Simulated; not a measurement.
**GdMg: the effect of fixed moment**

The system is GdMg.

```
Gd Mg
1.0
     3.82400    0.00000    0.00000
     0.00000    3.82400    0.00000
     0.00000    0.00000    3.82400
Gd Mg
1 1
Direct
  0.00000 0.00000 0.00000
  0.50000 0.50000 0.50000
```

Alike in all runs:

* Program: an electronic-structure code
* Task: single point
* Functional: PBE
* Potentials or basis: built-in PAW
* Cutoff: 420 eV (not typed: the program's choice for these potentials)
* k mesh: 6 × 6 × 6
* Occupations: fermi-dirac, width 0.05 eV

| fixed moment | spin | starting moments | energy over the lowest run (meV/atom) | pressure (GPa) |
| --- | --- | --- | --- | --- |
| 0 | collinear spin, program default start | - | 3725.2 | 1.0 |
| 1.8 | collinear spin, ferromagnetic start | [1.8, 0.0] μB | 2374.0 | 3.7 |
| 3.5 | collinear spin, ferromagnetic start | [3.5, 0.0] μB | ? | ? |
| 5.2 | collinear spin, ferromagnetic start | [5.2, 0.0] μB | 333.4 | 2.0 |
| 7 | collinear spin, ferromagnetic start | [7.0, 0.0] μB | 0.0 | 0.5 |
| 8.8 | collinear spin, ferromagnetic start | [8.8, 0.0] μB | 145.1 | 1.2 |
| 10.5 | collinear spin, ferromagnetic start | [10.5, 0.0] μB | 917.1 | 4.3 |
| 14 | collinear spin, ferromagnetic start | [14.0, 0.0] μB | 12922.9 | 6.9 |

Problem. What does the run with fixed moment 3.5 give?

Solution. Energy over the lowest run 1239.1 meV/atom; pressure 5.0 GPa.

Worked out: The energy over the lowest run follows no smooth curve through the other rows. The pressure follows no smooth curve through the other rows.

Caveats: the total moment is fixed, so each spin has its own Fermi level; the thresholds are loose for stress.

Timing: 8 timed runs behind this (PBE single point; inputs of 2 atoms) took 3.5 to 7.6 s of wall time each (median 4.9 s), on 2 threads of Arm Neoverse N1. Launch command: `dft run input.yaml --threads 2 --pin off --max-ram 5632MiB --backend cpu --events-out ev --progress --plain --runs-dir out`. The hosts were shared, so the times are rough. The program was a development build.
